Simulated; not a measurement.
## Fe2MoO4, space group Imma: a conversion between chain and input file, step by step

Program: the DFT code, driven from Python.

Run as a notebook:

**Cell 1**
```python
import dft as az
```

**Cell 2**
```python
xtal = (
    az.Lattice.of((-3.043686, 3.168936, 4.35888), (3.043686, -3.168936, 4.35888), (3.043686, 3.168936, -4.35888))
    .atom('Fe', (0.617469, 0.867469, 0.75))
    .atom('Fe', (0.382531, 0.132531, 0.25))
    .atom('Fe', (0.0, 0.0, 0.5))
    .atom('Fe', (0.0, 0.5, 0.0))
    .atom('Mo', (0.5, 0.5, 0.0))
    .atom('Mo', (0.0, 0.5, 0.5))
    .atom('O', (0.248644, 0.254337, 0.505693))
    .atom('O', (0.248644, 0.742951, 0.994307))
    .atom('O', (0.245383, 0.250875, 0.994508))
    .atom('O', (0.756367, 0.250875, 0.505492))
    .atom('O', (0.243633, 0.749125, 0.494508))
    .atom('O', (0.754617, 0.749125, 0.005492))
    .atom('O', (0.751356, 0.257049, 0.005693))
    .atom('O', (0.751356, 0.745663, 0.494307))
    .moments(Fe=3.5)
)

xtal.resolved().tree()['lattice']
```
Output:
```text
((-3.043686, 3.168936, 4.35888), (3.043686, -3.168936, 4.35888), (3.043686, 3.168936, -4.35888))
```

**Cell 3**
```python
job = xtal.calculation()
job = job.occupations('gaussian', width=0.05)
job = job.spin('collinear')
job = job.functional(az.Functional.PBESOL)
job = job.hubbard('Fe', 'd', u_eff=5.0).kpoints(6)
job = job.elastic('clamped_ion')
text = job.to_yaml()
print(text)
print('sections:', sorted(job.input().to_dict()))
```
Output:
```text
crystal:
  lattice:
    - [-3.043686, 3.168936, 4.35888]
    - [3.043686, -3.168936, 4.35888]
    - [3.043686, 3.168936, -4.35888]
  atoms:
    - { symbol: Fe, position: [0.617469, 0.867469, 0.75] }
    - { symbol: Fe, position: [0.382531, 0.132531, 0.25] }
    - { symbol: Fe, position: [0.0, 0.0, 0.5] }
    - { symbol: Fe, position: [0.0, 0.5, 0.0] }
    - { symbol: Mo, position: [0.5, 0.5, 0.0] }
    - { symbol: Mo, position: [0.0, 0.5, 0.5] }
    - { symbol: O, position: [0.248644, 0.254337, 0.505693] }
    - { symbol: O, position: [0.248644, 0.742951, 0.994307] }
    - { symbol: O, position: [0.245383, 0.250875, 0.994508] }
    - { symbol: O, position: [0.756367, 0.250875, 0.505492] }
    - { symbol: O, position: [0.243633, 0.749125, 0.494508] }
    - { symbol: O, position: [0.754617, 0.749125, 0.005492] }
    - { symbol: O, position: [0.751356, 0.257049, 0.005693] }
    - { symbol: O, position: [0.751356, 0.745663, 0.494307] }
kpoints:
  mp_grid:
    grid: [6, 6, 6]
hamiltonian:
  xc: pbesol
  hubbard:
    - { species: Fe, l: d, u_eff: 5.0 }
magnetization:
  spin_polarized: true
  per_species:
    Fe: 3.5
scf:
  occupations:
    method: gaussian
    width: 0.05
elastic:
  mode: clamped_ion

sections: ['crystal', 'elastic', 'hamiltonian', 'kpoints', 'magnetization', 'scf']
```

The input is only written out: it wasn't run, and its settings aren't tested. The structure comes from a database and needn't be a stable phase.

Cost: the run behind this (14 atoms in its input) took 0.3 s on one thread of Arm Neoverse V2. The host was shared, so the time is rough. The program was a development build.
